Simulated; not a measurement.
# All-electron card of BaAlGeH

```
Ba Al Ge H
1.0
     4.34484    0.00000    0.00000
    -2.17242    3.76274    0.00000
     0.00000    0.00000    5.21606
Ba Al Ge H
1 1 1 1
Direct
  0.00000 0.00000 0.00000
  0.66667 0.33333 0.53950
  0.33333 0.66667 0.45510
  0.66667 0.33333 0.87030
```

Atom numbers follow the list: Ba1, Al2, Ge3, H4.

Structure: COD 4302558, as refined from experiment and not relaxed.

No spin–orbit coupling, which matters for the heavy atoms here.

Levels of theory: DFT, PBE, all-electron LAPW, scalar-relativistic; DFT, PBE, PAW with the program's default frozen-core files, scalar-relativistic; DFT, PBE, all-electron PAW with datasets made for the crystal, scalar-relativistic.

For LAPW: a Γ-centred 8×8×6 k mesh, Fermi–Dirac smearing of 0.02 eV, basis error target 1 meV/atom, no spin polarisation. PAW takes a cutoff of 420 eV at this cell. The crystal-made all-electron datasets (AE datasets) take a cutoff of 260 eV at this cell. The runs share mesh, smearing and spin set-up. Values come from LAPW unless marked.

Spin–orbit coupling is left out, which moves gradients at and beside heavy atoms by some per cent and at worst by a factor of two.

```
Field gradients Vzz (crystal-made datasets) : Ba1 3.63 (η = 0.00), Al2 0.78 (η = 0.00), Ge3 -3.91 (η = 0.00), H4 0.48 (η = 0.00) in 10²¹ V/m²
Volume per atom                             : 143.9 bohr³
```

(1) Predict this quantity. Bader charges (from the PAW run).

(2) Predict this quantity. Pressure at this cell.

(3) Löwdin charges (with 0.32 e of the cell spilling out of the atomic basis, so their sizes and signs hang on that basis): what does the calculation give?

(4) Predict this quantity. Band gap.

(5) Largest force: what does the calculation give?

(6) Predict this quantity. Stress xx, yy, zz (compression positive).

(7) Predict this quantity. Smallest direct gap on the path.

Answers

(1) Ba1 +1.23, Al2 +1.61, Ge3 -2.05, H4 -0.79 e.

(2) 0.91 GPa.

(3) Ba1 1.78, Al2 -0.17, Ge3 -0.94, H4 -0.36 e.

(4) 0.84 eV, indirect from the line A (0, 0, 0.5)–L (0.5, 0, 0.5) to M (0.5, 0, 0).

(5) 0.088 eV/Å on H4.

(6) 1.01, 1.01, 0.72 GPa.

(7) 1.29 eV.

Run times: 3 timed runs behind this (inputs of 4 atoms) needed 48 to 98 s of wall time each, on one thread (processor not recorded). The program was a development build.
